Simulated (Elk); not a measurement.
Pb: equation of state with PBEsol

Pb:

```xyz
1
Lattice="0.0000 2.4750 2.4750 2.4750 0.0000 2.4750 2.4750 2.4750 0.0000" Properties=species:S:1:pos:R:3 pbc="T T T"
Pb    0.0000    0.0000    0.0000
```

```yaml
Program: Elk 11.2.3 (patched build)
Task: equation of state
Functional: PBEsol
Potentials_or_basis: APW+lo converged
rgkmax: 10
k_mesh: 9 × 9 × 9
Occupations: fermi-dirac, width 0.05 eV
Spin: no spin polarisation
Muffin-tin_radii: Pb 2.8 bohr
gmaxvr: 20
lmaxapw: 10
lmaxo: 8
nrmtscf: 1.5
nxlo: 2
lorbcnd: yes
nempty: 8
epspot: 1e-06
epsengy: 1e-05
maxscl: 120
tforce: yes
```

```yaml
Equilibrium_volume: 29.96 Å³/atom
Bulk_modulus: 49 GPa
Pressure_derivative_of_the_bulk_modulus: 5.6
```

Energy against volume, from the lowest point:
```tsv
volume (Å³/atom)	energy (meV/atom)
28.503	11.82
29.110	3.66
29.716	0.00
30.323	0.39
30.929	4.18
31.535	10.99
32.142	20.52
```

All runs of the series together: 80 s on 2 threads of Arm Neoverse V2, with other jobs on the host.

The cell as given is a measured one (30.32 Å³/atom); PBEsol puts the equilibrium volume -1.2 % from it, thermal expansion not counted.

The run has no spin-orbit coupling, so splittings on Pb are missing.
